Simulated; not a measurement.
A plane-wave DFT run (scalar-relativistic PAW potentials unless the input names others): input and command.

```yaml
crystal:
  lattice:
    - [2.798781865, 0.0, 0.0]
    - [-1.3993909325, 2.4238161948, 0.0]
    - [0.0, 0.0, 4.618273]
  atoms:
    - { symbol: Ni, position: [0.0, 0.0, 0.5] }
    - { symbol: O, position: [0.66666667, 0.33333333, 0.706039] }
    - { symbol: O, position: [0.33333333, 0.66666667, 0.293961] }
basis:
  ecutwfc: 420
  precision: f64
kpoints:
  mp_grid: { grid: [12, 12, 6] }
hamiltonian:
  xc: pbe
  dispersion: d3bj
  hubbard: { sites: [{ species: Ni, l: d, u_eff: 6.2 }] }
scf:
  occupations: { method: gaussian, width: 0.02 }
  eigensolver: { kind: davidson }
output:
  forces: true
  eigenvalues: true
  stress: true
```

```bash
dft run input.yaml --threads 1 --pin off --max-ram 2560MiB --backend cpu --events-out ev --progress --plain --runs-dir out
```

Abridged log:
```
Basis set: ecut = 420 eV, 603 PW (Γ), exchange–correlation on 40×40×64 points (8 copies of the dense FFT grid, shifted against one another)
Bands: 19, of which v1, the nominal top of the filled ones, is band 15 counted from 1 (14 counted from 0)
Symmetry: 12 space group operations
k-points: 100 of 864
SCF iter   1: F=—  HF=-6973.897693 eV  |F-HF|=—  |Δ(HF+E_count)|=         —  Δρ=4.08e-1  dr2=4.33e1  ethr=1.00e-1  ⟨swp⟩=5.8  Hψ=5195  notcnv=0
SCF iter   2: F=—  HF=-7047.924518 eV  |F-HF|=—  |Δ(HF+E_count)|=    7.40e1  Δρ=1.49e0  dr2=4.82e2  ethr=1.00e-1  ⟨swp⟩=5.1  Hψ=6364  notcnv=0  defer=1  recentre
SCF iter   3: F=—  HF=-6968.641591 eV  |F-HF|=—  |Δ(HF+E_count)|=    7.93e1  Δρ=1.27e-1  dr2=1.95e0  ethr=6.54e-3  ⟨swp⟩=2.0  Hψ=10402  notcnv=0
SCF iter   4: F=—  HF=-6968.974456 eV  |F-HF|=—  |Δ(HF+E_count)|=   3.33e-1  Δρ=3.89e-2  dr2=3.27e-1  ethr=6.50e-3  ⟨swp⟩=3.7  Hψ=5193  notcnv=0  defer=2
SCF iter   5: F=—  HF=-6968.966140 eV  |F-HF|=—  |Δ(HF+E_count)|=   8.32e-3  Δρ=2.28e-2  dr2=7.50e-2  ethr=1.09e-3  ⟨swp⟩=3.8  Hψ=4229  notcnv=0  defer=22
SCF iter   6: F=—  HF=-6968.969255 eV  |F-HF|=—  |Δ(HF+E_count)|=   3.11e-3  Δρ=9.04e-3  dr2=1.75e-2  ethr=2.50e-4  ⟨swp⟩=3.1  Hψ=3955  notcnv=0  defer=4
SCF iter   7: F=—  HF=-6968.971469 eV  |F-HF|=—  |Δ(HF+E_count)|=   2.21e-3  Δρ=7.30e-3  dr2=9.69e-3  ethr=5.85e-5  ⟨swp⟩=4.2  Hψ=4537  notcnv=0  defer=26
SCF iter   8: F=—  HF=-6968.971661 eV  |F-HF|=—  |Δ(HF+E_count)|=   1.93e-4  Δρ=2.22e-3  dr2=8.58e-4  ethr=3.23e-5  ⟨swp⟩=2.7  Hψ=3946  notcnv=0  defer=3
SCF iter   9: F=—  HF=-6968.971845 eV  |F-HF|=—  |Δ(HF+E_count)|=   1.83e-4  Δρ=8.46e-4  dr2=1.38e-4  ethr=2.86e-6  ⟨swp⟩=3.6  Hψ=4995  notcnv=0  defer=6
SCF iter  10: F=—  HF=-6968.971838 eV  |F-HF|=—  |Δ(HF+E_count)|=   6.69e-6  Δρ=1.47e-4  dr2=3.78e-6  ethr=4.60e-7  ⟨swp⟩=2.0  Hψ=3416  notcnv=0  defer=1
SCF iter  11: F=—  HF=-6968.971839 eV  |F-HF|=—  |Δ(HF+E_count)|=   1.08e-6  Δρ=1.05e-4  dr2=2.83e-6  ethr=1.26e-8  ⟨swp⟩=4.0  Hψ=4651  notcnv=0
SCF iter  12: F=—  HF=-6968.971839 eV  |F-HF|=—  |Δ(HF+E_count)|=   2.35e-7  Δρ=5.15e-5  dr2=5.97e-7  ethr=9.43e-9  ⟨swp⟩=2.0  Hψ=3400  notcnv=0
SCF iter  13: F=-6968.971839 eV  HF=-6968.971839 eV  |F-HF|=2.66e-9  |Δ(HF+E_count)|=   4.47e-8  Δρ=4.54e-6  dr2=2.66e-9  ethr=1.99e-9  ⟨swp⟩=2.0  Hψ=3402  notcnv=0  defer=1
SCF 1 converged in 13 iterations: F = -6968.971839 eV  dr2 = 2.66e-9
  Residual-converged pass: ⟨swp⟩=3.3  Hψ=4857  notcnv=0  max |occ|·‖R‖ = 6.6e-6 eV (tolerance 6.7e-6 eV) dr2=2.45e-9  dr2_onsite=1.18e-8  max |Δocc| = 0.0e0
SCF converged after 13 iterations
Free energy (F): -6968.971839 eV
Harris-Foulkes:  -6968.971839 eV  (|F-HF|=2.66e-9)
Internal energy: -6968.971839 eV  (E = F + TS)
E sigma→0 (E₀):  -6968.971839 eV
Fermi energy:    7.454707 eV
  E_disp       = -0.462268  (pairwise vdW)
--- Forces (eV/Å), atoms counted from 1 ---
  atom   1  Ni     0.00000000     0.00000000     0.00000000
  atom   2  O      0.00000000     0.00000000     0.16584058
  atom   3  O      0.00000000     0.00000000    -0.16584058
--- Stress (GPa, compression-positive) ---
        1.861626       0.000000       0.000000
        0.000000       1.861626       0.000000
        0.000000       0.000000       0.757620
  P = ⅓ Tr σ = 1.4936 GPa (14.936 kbar)
Occupation matrices written to <dir>
```

Apart from outputs and empty bands, the input differs from a reference run on usual settings in scf.eigensolver.kind: not typed → "davidson"; basis.precision: not typed → "f64". The reference, at the same geometry (not necessarily relaxed), gave pressure 1.49 GPa, largest force 0.166 eV/Å, gap on the mesh 1.43 eV. This run converged in 13 SCF iterations (reference: 12) with an energy at zero smearing within 0.01 meV/atom of the reference's, pressure 1.49 GPa, largest force 0.166 eV/Å, gap on the mesh 1.43 eV.

Time: 8.9 s on 1 thread of Intel(R) Xeon(R) Platinum 8259CL CPU @ 2.50GHz (Skylake/Cascade Lake), with other jobs on the host, peak memory 0.41 GiB.